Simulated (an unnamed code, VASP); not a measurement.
# Pd: VASP and the unnamed code over several settings

```
Pd
1.0
     0.00000    1.94650    1.94650
     1.94650    0.00000    1.94650
     1.94650    1.94650    0.00000
Pd
1
Direct
  0.00000 0.00000 0.00000
```

Single points on this cell with VASP 6.6.1 and the unnamed code. Each row is one pair of runs. Alike in all rows: spin: off; k mesh: 12 × 12 × 12; VASP's potentials, cutoff: VASP PAW PBE potentials, release 64 (Pd), 520 eV.

| level | smearing | unnamed code's potentials, cutoff | gap on the k mesh at the Fermi level (eV), VASP | gap on the k mesh at the Fermi level (eV), the unnamed code | pressure (GPa), VASP | pressure (GPa), the unnamed code |
| --- | --- | --- | --- | --- | --- | --- |
| PBE | fermi-dirac, width 0.05 eV | unnamed-code NC, 1116 eV | none | none | 6.6 | 6.9 |
| PBE | fermi-dirac, width 0.05 eV | unnamed-code PAW, 420 eV | none | none | 6.6 | 6.9 |
| PBE | fermi-dirac, width 0.05 eV | SPMS NC, 653 eV | none | none | 6.6 | 7.8 |
| PBE | fermi-dirac, width 0.05 eV | unnamed-code PAW earlier set, 600 eV | none | none | 6.6 | 6.9 |
| PBE | fermi-dirac, width 0.05 eV | PseudoDojo stringent (PBE files), 1116 eV | none | none | 6.6 | 6.8 |
| PBE | fermi-dirac, width 0.05 eV | JTH PAW, 1110 eV | none | none | 6.6 | 6.6 |
| PBE | fermi-dirac, width 0.05 eV | PseudoDojo standard (PBE files), 1116 eV | none | none | 6.6 | 6.8 |
| RPBE | gaussian, width 0.1 eV | unnamed-code PAW, 420 eV | none | none | 11.4 | 11.6 |

Pressure (GPa): the two programs differ by at most 1.15.

A gap of «none» marks a metal or a gap that the smearing closes.

Caveats: the PAW data sets were made with another functional, which shifts forces and pressure a little (VASP); the PAW data sets come from PBE, with cores solved anew for the run's functional, which leaves a small shift of forces and pressure (unnamed code).

Wall times: RPBE single point in the unnamed code, 0.97 s on 2 threads; PBE single point in the unnamed code (7 runs), 0.75 to 3.3 s each on 1 to 2 threads. They ran on various AMD EPYC, Arm Neoverse and Intel Xeon processors. The times give a sense of scale, and aren't a controlled comparison. The hosts were shared, and the unnamed code was a development build.
